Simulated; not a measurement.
## Elastic constants of AlGaN2 at 18 GPa (stress–strain coefficients): input and output

These are results of DFT LDA, scalar-relativistic, plane waves, PAW, not measurements.

Launched with:
```bash
dft run input.yaml --threads 1 --pin off --max-ram 3072MiB --backend cpu --events-out ev --progress --plain --runs-dir out
```

Input (bare energies are in eV):
```yaml
crystal:
  lattice:
    - [3.0440583328, 0.0, 0.0]
    - [-1.5220291664, 2.6362318468, 0.0]
    - [0.0, 0.0, 4.9240332844]
  atoms:
    - { symbol: Al, position: [0.0, 0.0, 0.9999647226] }
    - { symbol: Ga, position: [0.6666666667, 0.3333333333, 0.4969884948] }
    - { symbol: "N", position: [0.6666666667, 0.3333333333, 0.1124028797] }
    - { symbol: "N", position: [0.0, 0.0, 0.6270439128] }
basis:
  ecutwfc: 420
kpoints:
  mp_grid: { grid: [12, 12, 6] }
hamiltonian:
  xc: lda
scf:
  occupations: { method: fixed }
output:
  forces: true
  stress: true
  eigenvalues: true
  polarization: {}
elastic:
  mode: relaxed_ion
  stencil: two_point
```

From the output:
```
--- Elastic constants: 3 strain directions × 2 members + reference (group order 6) ---
  dense FFT box of the reference and of every strained cell: 24×24×36
  strains applied: 11, 33, 23; error gains: componentwise 1.00 (the most a stress slope's error grows in a printed constant), spectral 1.41 (1 for all six strains in a standard setting)
  reference relaxed by the batch: 3 steps; max|allowed force component| 5.38e-4 eV/Å at the deck's positions, 3.48e-5 at the last accepted step, 3.50e-5 by the solve of record
  largest displacement 1.8e-5 Å; the constants are those of the deck's cell at these positions:
  atoms:
    - { symbol: Al, position: [-2.775585061707119e-17, 5.844493371772766e-34, 0.9999633964661399] }
    - { symbol: Ga, position: [0.6666666666666666, 0.3333333333333333, 0.49698847123333145] }
    - { symbol: N, position: [0.6666666666666666, 0.3333333333333333, 0.11240650842630345] }
    - { symbol: N, position: [-2.7756048219031884e-17, -3.896328914515177e-34, 0.6270416337742253] }
  C = ∂σ_k/∂η_j (tension-positive GPa; Voigt order 11 22 33 23 13 12):
       451.895    215.868    173.366      3.692     -0.000      0.000
       215.868    451.895    173.366     -3.692     -0.000      0.000
       173.434    173.434    474.063     -0.000     -0.000     -0.000
         3.727     -3.727      0.000    100.135     -0.000     -0.000
         0.000      0.000      0.000     -0.000    100.135      3.727
         0.000     -0.000     -0.000     -0.000      3.692    118.013
  reference stress σ⁰ (GPa):    -18.000    -18.000    -17.991      0.000     -0.000     -0.000
  C* (energy form; C + prestress term) asymmetry max|C*_kj − C*_jk| = 7.697e-2 GPa — a small one proves nothing (zero by symmetry where the batch's group is 432, −43m or m−3m); a large one is finite-difference/SCF noise where every solve ...
  moduli (Voigt/Reuss/Hill, GPa): K = 278.13/278.03/278.08   G = 118.00/115.02/116.51   E = 306.70   ν = 0.316
  mechanically stable: yes (min eigenvalue of sym C = 99.40 GPa)
  e, the proper piezoelectric tensor (elastic.mode: relaxed_ion; C/m²; rows x y z; Voigt order 11 22 33 23 13 12):
       0.00000    0.00000   -0.00000    0.00000    0.55147   -0.04066
      -0.04066    0.04066    0.00000    0.55147    0.00000   -0.00000
       0.79896    0.79896   -1.67954   -0.00000    0.00000   -0.00000
  ±, each entry's uncertainty from the finite density of the strings (C/m²), an estimate: the size of the correction for it that the entry includes:
       0.00000    0.00000    0.00000    0.00000    0.00194    0.00084
       0.00084    0.00084    0.00000    0.00194    0.00000    0.00000
       0.00085    0.00085    0.00435    0.00000    0.00000    0.00000
  the group's symmetry takes up to 6.0e-4 C/m² out of the measured responses: error of the strings' finite density and of the mesh across them, as far as it breaks the symmetry (raise kpoints.mp_grid and any string_points); the largest step ...
  strain η (Voigt 11):  stress-route row diagonal C_11 = 451.90 GPa, energy-path curvature d²(F+E_count+ΔE)/dδ²/Ω₀ = 451.67 GPa
         δ    σ_11 (GPa) F (eV) n_scf n_hpsi n_pw
    -2.000e-3     -18.9070       -4971.7514657       2   37399    788   relax 6 steps, max|allowed force component| 1.46e-5 eV/Å
     2.000e-3     -17.0994       -4971.7692109       2   37473    788   relax 6 steps, max|allowed force component| 1.23e-5 eV/Å
  strain η (Voigt 33):  stress-route row diagonal C_33 = 474.06 GPa, energy-path curvature d²(F+E_count+ΔE)/dδ²/Ω₀ = 474.20 GPa
         δ    σ_33 (GPa) F (eV) n_scf n_hpsi n_pw
    -2.000e-3     -18.9396       -4971.7514614       2   15149    788   relax 6 steps, max|allowed force component| 3.31e-6 eV/Å
     2.000e-3     -17.0433       -4971.7692442       2   15042    788   relax 5 steps, max|allowed force component| 1.95e-5 eV/Å
  strain η (Voigt 23):  stress-route row diagonal C_44 = 100.13 GPa, energy-path curvature d²(F+E_count+ΔE)/dδ²/Ω₀ = 109.14 GPa
         δ    σ_23 (GPa) F (eV) n_scf n_hpsi n_pw
    -2.000e-3      -0.2002       -4971.7605343       2   36783    788   relax 5 steps, max|allowed force component| 1.49e-5 eV/Å
     2.000e-3       0.2004       -4971.7605337       2   36393    788   relax 4 steps, max|allowed force component| 4.41e-5 eV/Å
--- Formal polarisation (Berry phase): one branch of a lattice of values; only differences between neighbouring runs are physical ---
  axis mesh electronic ionic p = total spread (rad) least overlap resolved gap  δp at fixed H ≤   (phases in cycles; p mod 1; gap in eV; gap and δp judge the states as solved, not the mesh's step, its ...
  b1    12×12×6        -0.00000000    12.00000000    12.00000000      0.115128         0.9469        3.6422           2.9e-6
  b2    12×12×6         0.00000000     6.00000000     6.00000000      0.115128         0.9469        3.6422           2.9e-6
  b3    12×12×6        -0.87625906    13.15798103    12.28172197      0.061098         0.9413        3.6422           1.9e-6
  quantum along a1:   0.07703630 e/Å² =   123.425760 µC/cm²
  quantum along a2:   0.07703630 e/Å² =   123.425760 µC/cm²
  quantum along a3:   0.12461302 e/Å² =   199.652072 µC/cm²
  P = (  0.69332670,   0.40029236,   1.53046249) e/Å² = ( 1110.831844,   641.339064,  2452.071234) µC/cm²  (mod the quanta)
```

It took 4.3 min on 1 thread of Intel(R) Xeon(R) 6975P-C (Granite Rapids) (shared host), peak memory 0.62 GiB.

Other phases may be more stable at this pressure.